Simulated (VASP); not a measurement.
# MoSe₂: A learned difference between two levels of theory, by structures for the difference

MoSe₂, P6_3/mmc (no. 194), 24 atoms in the cell. PBE with D3(BJ), delta-learned machine-learned force field; PAW potentials Mo, Se (PBE set).

| Structures for the difference | Force error with the learned difference (meV/Å) | Force error of the base level alone (meV/Å) | Time for a frame with the difference (s) | Time for a frame at the target level (s) | Time (s) |
|---|---|---|---|---|---|
| 8 | 4.5 | 113.5 | 9.8 | 32.6 | 770 |
| 30 | 2.3 | 113.5 | 9.1 | 27.1 | 1565 |

## Input of the first row

INCAR.step1:
```
PREC = Normal
ENCUT = 300
EDIFF = 1E-6
ISMEAR = 0
SIGMA = 0.05
ALGO = Normal
LREAL = Auto
LASPH = T
NELM = 80
NELMIN = 4
LWAVE = F
LCHARG = F
GGA = PE
IVDW = 12
KPAR = 4
NCORE = 2
IBRION = 11
ISIF = 2
NSW = 8
ISYM = 0
```

INCAR.step2, as INCAR.step1 but for:
```
- GGA = PE
+ METAGGA = R2SCAN
+ LMIXTAU = T
+ VDW_S6 = 1.0
+ VDW_S8 = 0.78981345
+ VDW_A1 = 0.49484001
+ VDW_A2 = 5.73083694
```

INCAR.step3:
```
ML_LMLFF = T
ML_MODE = select
ML_ICRITERIA = 0
ML_CTIFOR = 0.002
LWAVE = F
LCHARG = F
```

INCAR.step4:
```
ML_LMLFF = T
ML_MODE = refit
LWAVE = F
LCHARG = F
```

INCAR.step7:
```
PREC = Normal
ENCUT = 300
EDIFF = 1E-6
ISMEAR = 0
SIGMA = 0.05
ALGO = Normal
LREAL = Auto
LASPH = T
NELM = 80
NELMIN = 4
LWAVE = F
LCHARG = F
GGA = PE
IVDW = 12
KPAR = 4
NCORE = 2
IBRION = 11
ISIF = 2
NSW = 8
ISYM = 0
ML_LMLFF = T
ML_MODE = delta
ML_OUTPUT_MODE = 1
```

KPOINTS.step1:
```
k-points
0
Gamma
  2 2 1
```

KPOINTS.step3:
```
k-points
0
Gamma
  1 1 1
```

POSCAR.fr.step1:
```
  0.325364615346    0.191820110590    0.747668730977
  0.319214017853    0.693510044567    0.753837997546
  0.807193358797    0.182912231408    0.752212999652
  0.822786457278    0.695304159361    0.756255191362
  0.165727225700    0.332197320711    0.246269408227
  0.178041249087    0.838174020680    0.252628747636
  0.672084050047    0.332954969564    0.246889121760
  0.663985666389    0.822977825947    0.242108760480
  0.337081497048    0.167035765529    0.376165471394
  0.316055632094    0.660402943300    0.386207119771
  0.835085514137    0.164193777798    0.376564050406
  0.833761901799    0.671395502644    0.385712881602
  0.134343888197    0.352288887696    0.884753694370
  0.175955252395    0.862533636990    0.889382131409
  0.662487792355    0.378133597969    0.884585921374
  0.641998685032    0.858136798084    0.886130920709
  0.339107344040    0.177953458360    0.118808288278
  0.330327868173    0.678566061479    0.110412678916
  0.824169692882    0.159321171958    0.111415852104
  0.841171615356    0.669180497034    0.120630119578
  0.162411345959    0.367328867700    0.624567607370
  0.157190673979    0.845537481305    0.609447969059
  0.681479767457    0.375358454164    0.617114381658
  0.650234351201    0.838123296598    0.623779075086

  0.315996359698    0.154040317450    0.749225125136
  0.291832621168    0.655336509520    0.750225655411
  0.802739457980    0.138793812285    0.752111900096
  0.786400723205    0.629485160179    0.746329753248
  0.119965960035    0.315449764301    0.244388414214
  0.114110676214    0.803805831812    0.248560167014
  0.621647354040    0.313383920208    0.234325252634
  0.632752495753    0.810395717010    0.239305044016
  0.310738578541    0.152795063096    0.378563023693
  0.292259128880    0.634837432962    0.375012537970
  0.776336763708    0.151509314485    0.363813232314
  0.796303163965    0.643714533429    0.376780255269
  0.137409452380    0.319831363583    0.876538751098
  0.113601495736    0.827590465699    0.882298071610
  0.637746557778    0.313117086964    0.881110272731
  0.624144453336    0.805007429619    0.875563778477
  0.261517239249    0.138333824134    0.106343807650
  0.270236245844    0.631422867018    0.114109632191
  0.762645555014    0.148511909312    0.097016103521
  0.797465081002    0.658842942381    0.114513942004
  0.121218259929    0.314565237850    0.626948666323
  0.122165975405    0.828065658046    0.619153038296
  0.644412555211    0.303908660781    0.619481986808
  0.620869345975    0.797855962257    0.619422208785

  0.363757685796    0.162568799283    0.743933263103
  0.320476744179    0.610000752413    0.738155726050
  0.830505543002    0.143532420159    0.733861133835
  0.835366273073    0.665068664781    0.744768788040
  0.170705045080    0.285020594598    0.234637114872
  0.141473839061    0.753367684220    0.233312516863
  0.656384949063    0.252802145959    0.227366793885
  0.656018817847    0.772382163277    0.225778349701
  0.311230186219    0.083325728090    0.361755094902
  0.330206726382    0.619179332223    0.364273491464
  0.805395420874    0.072968541614    0.355542660580
  0.796323959486    0.587102772821    0.360616395949
  0.188340088980    0.303322807406    0.866758895708
  0.186421804185    0.812222090254    0.869136673499
  0.684305781000    0.326414976967    0.869196307952
  0.665873910082    0.838586280633    0.872072892701
  0.329638439795    0.091666386905    0.107126838486
  0.319130723645    0.601784087642    0.102131089402
  0.845827314657    0.095956616477    0.088050875608
  0.826592683350    0.598649549928    0.101510695103
  0.166452504552    0.288603211993    0.604259907574
  0.165903032465    0.823324127312    0.619052005977
  0.684443711351    0.362699651163    0.601908518169
  0.635404202304    0.797074708132    0.611088534955

[... 45 lines left out ...]
  0.180146703897    0.366721993228    0.611805622911
  0.191068561750    0.876997895502    0.600228627280
  0.709257694943    0.398961261170    0.622982286646
  0.711415570271    0.864345416265    0.613798047687

  0.226186352833    0.128100967441    0.730655911980
  0.253115743658    0.659351610567    0.735907992504
  0.763896279802    0.144840703829    0.732476064349
  0.727212723292    0.621547741204    0.735709185045
  0.133508849064    0.338904327096    0.254405332033
  0.112487664524    0.807692864652    0.248411903791
  0.606092568656    0.325212527382    0.254917601169
  0.610813192898    0.810683308694    0.255882621251
  0.280901493376    0.127350503114    0.384435020893
  0.252591308289    0.624452055834    0.385469779613
  0.751834079910    0.131560445316    0.383490880359
  0.786189793623    0.635885083253    0.383288091242
  0.103821084009    0.346072569776    0.874764348580
  0.064402108047    0.832608507156    0.869916987335
  0.564855887384    0.302766312371    0.860478981878
  0.590867539537    0.820698192847    0.861269623017
  0.282969734057    0.161404633043    0.117035483513
  0.297043132572    0.650388574640    0.121979360066
  0.789856875077    0.149439333849    0.140987490433
  0.765924464037    0.646669672538    0.129717932803
  0.084283486726    0.333374744366    0.604957007982
  0.036109769478    0.782453421022    0.596329693382
  0.582877484661    0.278522443237    0.605347816794
  0.597980202007    0.807642853750    0.599368310670

  0.211048455087    0.166432526632    0.754522319932
  0.189531753052    0.681761045869    0.750844218718
  0.714073288598    0.204641001201    0.743941971602
  0.684728636481    0.710742273668    0.758603293233
  0.076471147094    0.374371761173    0.272112841328
  0.045250075478    0.866304350777    0.266982492695
  0.556942999759    0.357560634160    0.266753929159
  0.563613778861    0.843858952664    0.259057232648
  0.244182670576    0.213426207559    0.401607720741
  0.257975757383    0.717880672850    0.395937448363
  0.725787505819    0.169372374670    0.385146945906
  0.708793190236    0.680862227686    0.392873338219
  0.044154191047    0.355061715595    0.882523143392
  0.049718924048    0.853380000763    0.892900128479
  0.540002149821    0.387241207048    0.883458691435
  0.513910361453    0.886173874622    0.889579828350
  0.218661413633    0.201543862404    0.130874784197
  0.215577067964    0.698091531951    0.130942373069
  0.701185744080    0.164676920093    0.136262171963
  0.727591940256    0.655601290691    0.125539464501
  0.083837601992    0.365761261885    0.619116749690
  0.002081666179    0.824838021295    0.626616275314
  0.523757470341    0.383768618770    0.620434007150
  0.508864778289    0.854859271630    0.622013985277
```

POSCAR.fr.step2:
```
  0.325364615346    0.191820110590    0.747668730977
  0.319214017853    0.693510044567    0.753837997546
  0.807193358797    0.182912231408    0.752212999652
  0.822786457278    0.695304159361    0.756255191362
  0.165727225700    0.332197320711    0.246269408227
  0.178041249087    0.838174020680    0.252628747636
  0.672084050047    0.332954969564    0.246889121760
  0.663985666389    0.822977825947    0.242108760480
  0.337081497048    0.167035765529    0.376165471394
  0.316055632094    0.660402943300    0.386207119771
  0.835085514137    0.164193777798    0.376564050406
  0.833761901799    0.671395502644    0.385712881602
  0.134343888197    0.352288887696    0.884753694370
  0.175955252395    0.862533636990    0.889382131409
  0.662487792355    0.378133597969    0.884585921374
  0.641998685032    0.858136798084    0.886130920709
  0.339107344040    0.177953458360    0.118808288278
  0.330327868173    0.678566061479    0.110412678916
  0.824169692882    0.159321171958    0.111415852104
  0.841171615356    0.669180497034    0.120630119578
  0.162411345959    0.367328867700    0.624567607370
  0.157190673979    0.845537481305    0.609447969059
  0.681479767457    0.375358454164    0.617114381658
  0.650234351201    0.838123296598    0.623779075086

  0.315996359698    0.154040317450    0.749225125136
  0.291832621168    0.655336509520    0.750225655411
  0.802739457980    0.138793812285    0.752111900096
  0.786400723205    0.629485160179    0.746329753248
  0.119965960035    0.315449764301    0.244388414214
  0.114110676214    0.803805831812    0.248560167014
  0.621647354040    0.313383920208    0.234325252634
  0.632752495753    0.810395717010    0.239305044016
  0.310738578541    0.152795063096    0.378563023693
  0.292259128880    0.634837432962    0.375012537970
  0.776336763708    0.151509314485    0.363813232314
  0.796303163965    0.643714533429    0.376780255269
  0.137409452380    0.319831363583    0.876538751098
  0.113601495736    0.827590465699    0.882298071610
  0.637746557778    0.313117086964    0.881110272731
  0.624144453336    0.805007429619    0.875563778477
  0.261517239249    0.138333824134    0.106343807650
  0.270236245844    0.631422867018    0.114109632191
  0.762645555014    0.148511909312    0.097016103521
  0.797465081002    0.658842942381    0.114513942004
  0.121218259929    0.314565237850    0.626948666323
  0.122165975405    0.828065658046    0.619153038296
  0.644412555211    0.303908660781    0.619481986808
  0.620869345975    0.797855962257    0.619422208785

  0.363757685796    0.162568799283    0.743933263103
  0.320476744179    0.610000752413    0.738155726050
  0.830505543002    0.143532420159    0.733861133835
  0.835366273073    0.665068664781    0.744768788040
  0.170705045080    0.285020594598    0.234637114872
  0.141473839061    0.753367684220    0.233312516863
  0.656384949063    0.252802145959    0.227366793885
  0.656018817847    0.772382163277    0.225778349701
  0.311230186219    0.083325728090    0.361755094902
  0.330206726382    0.619179332223    0.364273491464
  0.805395420874    0.072968541614    0.355542660580
  0.796323959486    0.587102772821    0.360616395949
  0.188340088980    0.303322807406    0.866758895708
  0.186421804185    0.812222090254    0.869136673499
  0.684305781000    0.326414976967    0.869196307952
  0.665873910082    0.838586280633    0.872072892701
  0.329638439795    0.091666386905    0.107126838486
  0.319130723645    0.601784087642    0.102131089402
  0.845827314657    0.095956616477    0.088050875608
  0.826592683350    0.598649549928    0.101510695103
  0.166452504552    0.288603211993    0.604259907574
  0.165903032465    0.823324127312    0.619052005977
  0.684443711351    0.362699651163    0.601908518169
  0.635404202304    0.797074708132    0.611088534955

[... 45 lines left out ...]
  0.180146703897    0.366721993228    0.611805622911
  0.191068561750    0.876997895502    0.600228627280
  0.709257694943    0.398961261170    0.622982286646
  0.711415570271    0.864345416265    0.613798047687

  0.226186352833    0.128100967441    0.730655911980
  0.253115743658    0.659351610567    0.735907992504
  0.763896279802    0.144840703829    0.732476064349
  0.727212723292    0.621547741204    0.735709185045
  0.133508849064    0.338904327096    0.254405332033
  0.112487664524    0.807692864652    0.248411903791
  0.606092568656    0.325212527382    0.254917601169
  0.610813192898    0.810683308694    0.255882621251
  0.280901493376    0.127350503114    0.384435020893
  0.252591308289    0.624452055834    0.385469779613
  0.751834079910    0.131560445316    0.383490880359
  0.786189793623    0.635885083253    0.383288091242
  0.103821084009    0.346072569776    0.874764348580
  0.064402108047    0.832608507156    0.869916987335
  0.564855887384    0.302766312371    0.860478981878
  0.590867539537    0.820698192847    0.861269623017
  0.282969734057    0.161404633043    0.117035483513
  0.297043132572    0.650388574640    0.121979360066
  0.789856875077    0.149439333849    0.140987490433
  0.765924464037    0.646669672538    0.129717932803
  0.084283486726    0.333374744366    0.604957007982
  0.036109769478    0.782453421022    0.596329693382
  0.582877484661    0.278522443237    0.605347816794
  0.597980202007    0.807642853750    0.599368310670

  0.211048455087    0.166432526632    0.754522319932
  0.189531753052    0.681761045869    0.750844218718
  0.714073288598    0.204641001201    0.743941971602
  0.684728636481    0.710742273668    0.758603293233
  0.076471147094    0.374371761173    0.272112841328
  0.045250075478    0.866304350777    0.266982492695
  0.556942999759    0.357560634160    0.266753929159
  0.563613778861    0.843858952664    0.259057232648
  0.244182670576    0.213426207559    0.401607720741
  0.257975757383    0.717880672850    0.395937448363
  0.725787505819    0.169372374670    0.385146945906
  0.708793190236    0.680862227686    0.392873338219
  0.044154191047    0.355061715595    0.882523143392
  0.049718924048    0.853380000763    0.892900128479
  0.540002149821    0.387241207048    0.883458691435
  0.513910361453    0.886173874622    0.889579828350
  0.218661413633    0.201543862404    0.130874784197
  0.215577067964    0.698091531951    0.130942373069
  0.701185744080    0.164676920093    0.136262171963
  0.727591940256    0.655601290691    0.125539464501
  0.083837601992    0.365761261885    0.619116749690
  0.002081666179    0.824838021295    0.626616275314
  0.523757470341    0.383768618770    0.620434007150
  0.508864778289    0.854859271630    0.622013985277
```

6 further input files aren't shown.

Commands (each step's output is kept before the next begins):
```
cat potpaw_PBE.64/Mo/POTCAR potpaw_PBE.64/Se/POTCAR > POTCAR
# POSCAR.fr: 7 further structures after the one in POSCAR, taken evenly from ML_AB
cp INCAR.step1 INCAR
cp KPOINTS.step1 KPOINTS
cp POSCAR.step1 POSCAR
mpirun -np 8 vasp_std < POSCAR.fr > vasp.out
# POSCAR.fr: 7 further structures after the one in POSCAR, taken evenly from ML_AB
cp INCAR.step2 INCAR
mpirun -np 8 vasp_std < POSCAR.fr > vasp.out
# ML_AB written from the two interactive runs: energies, forces and stresses of the target level less those of the base level
cp INCAR.step3 INCAR
cp KPOINTS.step3 KPOINTS
cp POSCAR.step3 POSCAR
mpirun -np 8 vasp_gam > vasp.out
cp ML_ABN ML_AB
cp INCAR.step4 INCAR
mpirun -np 8 vasp_gam > vasp.out
# POSCAR.test: 7 further structures after the one in POSCAR, taken evenly from XDATCAR of a force-field run
cp INCAR.step1 INCAR
cp KPOINTS.step1 KPOINTS
cp POSCAR.step5 POSCAR
mpirun -np 8 vasp_std < POSCAR.test > vasp.out
# POSCAR.test: 7 further structures after the one in POSCAR, taken evenly from XDATCAR of a force-field run
cp INCAR.step2 INCAR
mpirun -np 8 vasp_std < POSCAR.test > vasp.out
cp ML_FFN ML_FF
# POSCAR.test: 7 further structures after the one in POSCAR, taken evenly from XDATCAR of a force-field run
cp INCAR.step7 INCAR
mpirun -np 8 vasp_std < POSCAR.test > vasp.out
```

Changes of the last row against the first:
```
(steps 1 and 2)
- NSW = 8
+ NSW = 30
```

VASP 6.6.1 took 770 s on 8 cores (Intel Xeon 6975P-C (Granite Rapids)), a shared host.
